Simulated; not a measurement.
Input for the program (plane-wave DFT, PAW):

```yaml
crystal:
  lattice:
    - [-1.8249271139, 1.8249271139, 4.5909161935]
    - [1.8249271139, -1.8249271139, 4.5909161935]
    - [1.8249271139, 1.8249271139, -4.5909161935]
  atoms:
    - { symbol: Li, position: [0.0, 0.0, 0.0] }
    - { symbol: Cu, position: [0.75, 0.25, 0.5] }
    - { symbol: Cu, position: [0.25, 0.75, 0.5] }
    - { symbol: P, position: [0.3882311388, 0.3882311388, 0.0] }
    - { symbol: P, position: [0.6117688612, 0.6117688612, 0.0] }
basis:
  ecutwfc: 420
kpoints:
  mp_grid: { grid: [14, 14, 14] }
hamiltonian:
  xc: pbesol
scf:
  occupations: { method: gaussian, width: 0.1 }
output:
  forces: true
  stress: true
  eigenvalues: true
relax:
  adjacent_minimum: "off"
  f_tol: 0.01
  max_steps: 30
  cell: { stress_tol: 0.1, fix: [volume] }
```

Launched with
```bash
dft run input.yaml --threads 1 --pin off --max-ram 2560MiB --backend cpu --events-out ev --progress --plain --runs-dir out
```

Method: DFT PBEsol, scalar-relativistic, plane waves, PAW.

Part of what the program printed, abridged:

```
Pseudopotentials: kind: paw
Pseudopotential: Li, paw, valence charge 3, recommended cutoff 420 eV (normal)
Pseudopotential: Cu, paw, valence charge 19, recommended cutoff 420 eV (normal)
Pseudopotential: P, paw, valence charge 5, recommended cutoff 420 eV (normal)
Functional definition: PBEsol
Crystal: 5 atoms, lattice volume = 61.158 Å³
Basis set: ecut = 420 eV, 1211 PW (Γ), FFT grids on a1+a3, a2+a3, a3, exchange–correlation on 50×50×72 points (8 copies of the dense FFT grid, shifted against one another)
Bands: 31, of which v1, the nominal top of the filled ones, is band 26 counted from 1 (25 counted from 0)
Symmetry: 16 space group operations
Space group: I4/mmm (ITA 139), of the structure as read, at distance tolerance 3.9e-5 Å
k-points: 244 of 2744
Initial density: superposition of atomic densities (neutral atoms: chi_scale 0, normalization atom), corrected by the library's trained network
Initial wavefunctions: pseudopotential atomic-orbital guess
Functional: x = pbesol(κ = 0.804, μ = 0.12345679), c = pbesol(β = 0.046)
SCF iter   1: F=—  HF=-14862.036614 eV  |F-HF|=—  |Δ(HF+E_count)|=         —  Δρ=1.01e-2  dr2=3.57e-2  ethr=1.77e-3  ⟨swp⟩=6.2  Hψ=33868  notcnv=0
SCF iter   2: F=—  HF=-14862.027105 eV  |F-HF|=—  |Δ(HF+E_count)|=   9.51e-3  Δρ=2.39e-3  dr2=6.75e-3  ethr=7.00e-5  ⟨swp⟩=2.0  Hψ=13624  notcnv=0  defer=155
SCF iter   3: F=—  HF=-14862.025826 eV  |F-HF|=—  |Δ(HF+E_count)|=   1.28e-3  Δρ=1.84e-3  dr2=2.69e-3  ethr=1.32e-5  ⟨swp⟩=2.2  Hψ=10751  notcnv=0  defer=155
SCF iter   4: F=—  HF=-14862.025078 eV  |F-HF|=—  |Δ(HF+E_count)|=   7.48e-4  Δρ=3.80e-4  dr2=1.02e-4  ethr=5.27e-6  ⟨swp⟩=2.0  Hψ=10930  notcnv=0  defer=155
SCF iter   5: F=—  HF=-14862.025066 eV  |F-HF|=—  |Δ(HF+E_count)|=   1.27e-5  Δρ=8.86e-5  dr2=6.26e-6  ethr=1.99e-7  ⟨swp⟩=2.1  Hψ=10757  notcnv=0  defer=155
SCF iter   6: F=—  HF=-14862.025054 eV  |F-HF|=—  |Δ(HF+E_count)|=   1.12e-5  Δρ=2.63e-5  dr2=4.53e-7  ethr=1.23e-8  ⟨swp⟩=2.0  Hψ=11141  notcnv=0  defer=154
SCF iter   7: F=—  HF=-14862.025054 eV  |F-HF|=—  |Δ(HF+E_count)|=   4.75e-8  Δρ=1.50e-5  dr2=1.55e-7  ethr=1.96e-10  ⟨swp⟩=9.5  Hψ=35827  notcnv=0
SCF iter   8: F=-14862.025054 eV  HF=-14862.025054 eV  |F-HF|=3.73e-9  |Δ(HF+E_count)|=   1.44e-8  Δρ=2.90e-6  dr2=7.21e-9  ethr=1.96e-10  ⟨swp⟩=4.0  Hψ=24910  notcnv=0
SCF 1 converged in 8 iterations: F = -14862.025054 eV  dr2 = 7.21e-9
relax step   1: F+E_penalty+E_count = -14862.02505437 eV  Δ(F+E_penalty+E_count) = +0.000e0 eV  max|allowed force component| = 8.493e-2 eV/Å  Δτ_max = 0.0000 Å  P = +17.559 GPa  Ω = 61.158 Å³  fix = [volume]  reactions: volume +17.559 GPa (8 SCF iters, dr2 threshold 1.00e-7 eV, accepted)
Basis set: ecut = 420 eV, 1195 PW (Γ), FFT grids on a1+a3, a2+a3, a3, exchange–correlation on 50×50×72 points (8 copies of the dense FFT grid, shifted against one another)
Initial density: handed on by an earlier stage of this run
Initial wavefunctions: those handed on with the density
SCF iter   1: F=—  HF=-14862.026705 eV  |F-HF|=—  |Δ(HF+E_count)|=         —  Δρ=5.03e-4  dr2=8.74e-5  ethr=1.98e-7  ⟨swp⟩=3.1  Hψ=37327  notcnv=0
SCF iter   2: F=—  HF=-14862.026686 eV  |F-HF|=—  |Δ(HF+E_count)|=   1.92e-5  Δρ=1.87e-4  dr2=1.31e-5  ethr=1.71e-7  ⟨swp⟩=2.0  Hψ=9976  notcnv=0
SCF iter   3: F=—  HF=-14862.026683 eV  |F-HF|=—  |Δ(HF+E_count)|=   2.71e-6  Δρ=1.25e-4  dr2=6.32e-6  ethr=2.57e-8  ⟨swp⟩=2.0  Hψ=10773  notcnv=0
SCF iter   4: F=—  HF=-14862.026682 eV  |F-HF|=—  |Δ(HF+E_count)|=   1.17e-6  Δρ=2.44e-5  dr2=6.19e-7  ethr=1.24e-8  ⟨swp⟩=2.1  Hψ=10921  notcnv=0
SCF iter   5: F=-14862.026682 eV  HF=-14862.026682 eV  |F-HF|=7.81e-8  |Δ(HF+E_count)|=   1.13e-7  Δρ=7.18e-6  dr2=8.08e-8  ethr=1.21e-9  ⟨swp⟩=2.4  Hψ=10820  notcnv=0
SCF iter   6: F=-14862.026682 eV  HF=-14862.026682 eV  |F-HF|=9.23e-9  |Δ(HF+E_count)|=   4.27e-9  Δρ=3.01e-6  dr2=1.33e-8  ethr=1.58e-10  ⟨swp⟩=3.6  Hψ=29261  notcnv=0
SCF 2 converged in 6 iterations: F = -14862.026682 eV  dr2 = 1.33e-8
relax step   2: F+E_penalty+E_count = -14862.02668174 eV  Δ(F+E_penalty+E_count) = -1.627e-3 eV  max|allowed force component| = 7.617e-2 eV/Å  Δτ_max = 0.0032 Å  P = +17.372 GPa  Ω = 61.158 Å³  energy of the carried Pulay correction = -1.416e-17 eV  fix = [volume]  reactions: volume +17.372 GPa (6 SCF iters, dr2 threshold 5.00e-7 eV, accepted)
SCF iter   1: F=—  HF=-14862.027160 eV  |F-HF|=—  |Δ(HF+E_count)|=         —  Δρ=4.72e-4  dr2=7.64e-5  ethr=1.76e-7  ⟨swp⟩=3.0  Hψ=36583  notcnv=0
SCF iter   2: F=—  HF=-14862.027142 eV  |F-HF|=—  |Δ(HF+E_count)|=   1.85e-5  Δρ=1.43e-4  dr2=1.04e-5  ethr=1.50e-7  ⟨swp⟩=2.0  Hψ=10187  notcnv=0
SCF iter   3: F=—  HF=-14862.027139 eV  |F-HF|=—  |Δ(HF+E_count)|=   2.48e-6  Δρ=1.05e-4  dr2=4.99e-6  ethr=2.05e-8  ⟨swp⟩=2.2  Hψ=11007  notcnv=0
SCF iter   4: F=—  HF=-14862.027138 eV  |F-HF|=—  |Δ(HF+E_count)|=   9.73e-7  Δρ=2.62e-5  dr2=6.36e-7  ethr=9.79e-9  ⟨swp⟩=2.1  Hψ=10688  notcnv=0
SCF iter   5: F=-14862.027138 eV  HF=-14862.027138 eV  |F-HF|=3.80e-8  |Δ(HF+E_count)|=   1.07e-7  Δρ=4.78e-6  dr2=4.83e-8  ethr=1.25e-9  ⟨swp⟩=1.9  Hψ=9282  notcnv=0
SCF iter   6: F=-14862.027138 eV  HF=-14862.027138 eV  |F-HF|=7.17e-9  |Δ(HF+E_count)|=  3.60e-10  Δρ=2.58e-6  dr2=9.14e-9  ethr=9.47e-11  ⟨swp⟩=3.8  Hψ=30149  notcnv=0
SCF 3 converged in 6 iterations: F = -14862.027138 eV  dr2 = 9.14e-9
relax step   3: F+E_penalty+E_count = -14862.02713819 eV  Δ(F+E_penalty+E_count) = -4.564e-4 eV  max|allowed force component| = 2.147e-3 eV/Å  Δτ_max = 0.0038 Å  P = +17.220 GPa  Ω = 61.158 Å³  fix = [volume]  reactions: volume +17.220 GPa (6 SCF iters, dr2 threshold 3.63e-7 eV, accepted)
Initial wavefunctions: pseudopotential atomic-orbital guess (no wavefunctions were taken with the density)
SCF iter   1: F=—  HF=-14862.027100 eV  |F-HF|=—  |Δ(HF+E_count)|=         —  Δρ=2.23e-4  dr2=6.37e-7  ethr=4.58e-7  ⟨swp⟩=3.1  Hψ=52324  notcnv=0
SCF iter   2: F=—  HF=-14862.027126 eV  |F-HF|=—  |Δ(HF+E_count)|=   2.55e-5  Δρ=1.13e-4  dr2=1.67e-7  ethr=1.25e-9  ⟨swp⟩=2.0  Hψ=11861  notcnv=0
SCF iter   3: F=—  HF=-14862.027138 eV  |F-HF|=—  |Δ(HF+E_count)|=   1.19e-5  Δρ=1.80e-6  dr2=2.84e-9  ethr=3.28e-10  ⟨swp⟩=2.0  Hψ=10965  notcnv=0
SCF iter   4: F=—  HF=-14862.027138 eV  |F-HF|=—  |Δ(HF+E_count)|=  2.38e-10  Δρ=1.46e-6  dr2=2.16e-9  ethr=5.56e-12  ⟨swp⟩=2.1  Hψ=11368  notcnv=0
SCF iter   5: F=-14862.027138 eV  HF=-14862.027138 eV  |F-HF|=8.19e-11  |Δ(HF+E_count)|=  5.33e-10  Δρ=3.93e-7  dr2=1.80e-10  ethr=4.24e-12  ⟨swp⟩=2.1  Hψ=10067  notcnv=0
SCF iter   6: F=-14862.027138 eV  HF=-14862.027138 eV  |F-HF|=5.46e-12  |Δ(HF+E_count)|=  3.82e-11  Δρ=9.69e-8  dr2=3.74e-12  ethr=1.00e-12  ⟨swp⟩=4.7  Hψ=32056  notcnv=0
SCF 4 converged in 6 iterations: F = -14862.027138 eV  dr2 = 3.74e-12
SCF converged after 6 iterations
Free energy (F): -14862.027138 eV
Harris-Foulkes:  -14862.027138 eV  (|F-HF|=5.46e-12)
Internal energy: -14862.022979 eV  (E = F + TS)
E sigma→0 (E₀):  -14862.025058 eV
Entropy (-TS):   -0.004159 eV (-0.832 meV/atom)
Fermi energy:    12.965347 eV
--- Per-component energies (eV) ---
  E_band       = -920.204884
  E_kinetic    = 776.697992
  E_local      = -11583.132942  (includes V_loc(G=0)·N_el)
  E_nonlocal   = 815.017765
  E_hartree    = 5182.756128
  E_xc         = -318.866070
  E_vxc        = -376.713149  (∫ρ·V_xc dr)
  E_paw        = -4376.268006  (= ΣΔE_a)
  E_vpaw       = -917.587289  (= ΣTr[D̂ρ^β])
  E_aug_tail   = 0.000492  (compensation charges beyond the density's cutoff)
  E_ewald      = -5358.732934
  E_core_change = 0.504597  (= ΣΔE_core)
  E_smearing   = -0.004159  (= −TS)
--- Forces (eV/Å), atoms counted from 1 ---
  atom   1  Li     0.00000000     0.00000000     0.00000000
  atom   2  Cu     0.00000000     0.00000000     0.00000000
  atom   3  Cu     0.00000000     0.00000000     0.00000000
  atom   4  P      0.00000000     0.00000000    -0.00212501
  atom   5  P      0.00000000     0.00000000     0.00212501
--- Stress (GPa, compression-positive) ---
       17.215293       0.000000       0.000000
        0.000000      17.215293       0.000000
        0.000000       0.000000      17.231700
  P = ⅓ Tr σ = 17.2208 GPa (172.208 kbar)
--- Band table (eV; the first three rows and the last of 244) ---
  k-point 0: bands = ["-100.7648", "-100.7562", "-58.3174", "-58.3174", "-58.2835", "-58.2737", "-58.2675", "-58.2675", "-33.2925", "-2.0369", "2.5503", "4.3029", "6.8870", "6.8870", "7.5189", "7.5823", "8.5510", "8.5510", "8.8385", "9.0002", "9.3786", "9.9838", "11.0073", "11.0073", "11.9591", "11.9591", "15.4973", "15.7788", "15.8974", "16.8459", "20.7950"]
  k-point 1: bands = ["-100.7646", "-100.7564", "-58.3177", "-58.3148", "-58.2832", "-58.2739", "-58.2703", "-58.2673", "-33.2924", "-1.9690", "2.5597", "4.3623", "6.8096", "6.9006", "7.5628", "7.6181", "8.4831", "8.5794", "8.8163", "8.9844", "9.3362", "9.7507", "10.7938", "11.0010", "11.6270", "11.9032", "15.9852", "16.1212", "16.1649", "17.3022", "19.7930"]
  k-point 2: bands = ["-100.7640", "-100.7570", "-58.3185", "-58.3072", "-58.2825", "-58.2779", "-58.2746", "-58.2667", "-33.2921", "-1.7718", "2.5839", "4.5321", "6.6184", "6.9338", "7.6728", "7.7072", "8.1987", "8.6888", "8.7490", "8.9413", "9.2230", "9.3298", "10.3115", "10.9636", "10.9739", "11.7478", "16.8778", "16.9113", "17.1046", "18.2292", "18.4744"]
  k-point 243: bands = ["-100.7648", "-100.7562", "-58.3174", "-58.3174", "-58.2835", "-58.2737", "-58.2675", "-58.2675", "-33.2925", "-1.0276", "-0.0591", "5.7054", "7.3432", "7.3432", "7.5267", "7.7879", "8.0009", "8.0009", "8.8421", "9.3822", "9.8052", "9.8052", "9.9838", "10.7901", "14.9622", "14.9667", "15.0878", "15.3566", "15.3566", "16.9246", "16.9246"]
--- Relaxed structure (3 steps of the walk, 3 accepted, 1 SCFs on fresh bases) ---
  F+E_penalty+E_count = -14862.02713759 eV   max|allowed force component| = 2.125e-3 eV/Å   (the final SCF, on the basis selected at the relaxed cell)
  cell:  # Å, volume = 61.1576 Å³
    - [-1.81888020, 1.81888020, 4.62149214]
    - [1.81888020, -1.81888020, 4.62149214]
    - [1.81888020, 1.81888020, -4.62149214]
  atoms:
    - { symbol: Li, position: [0.0, 0.0, 0.0] }
    - { symbol: Cu, position: [0.75, 0.25000000, 0.5] }
    - { symbol: Cu, position: [0.25000000, 0.75, 0.5] }
    - { symbol: P, position: [0.38899089, 0.38899089, 0.0] }
    - { symbol: P, position: [0.61100910, 0.61100910, 0.0] }
```

The relaxation met its thresholds.

It took 100 s on 1 thread of Arm Neoverse V1 (shared host), peak memory 0.59 GiB.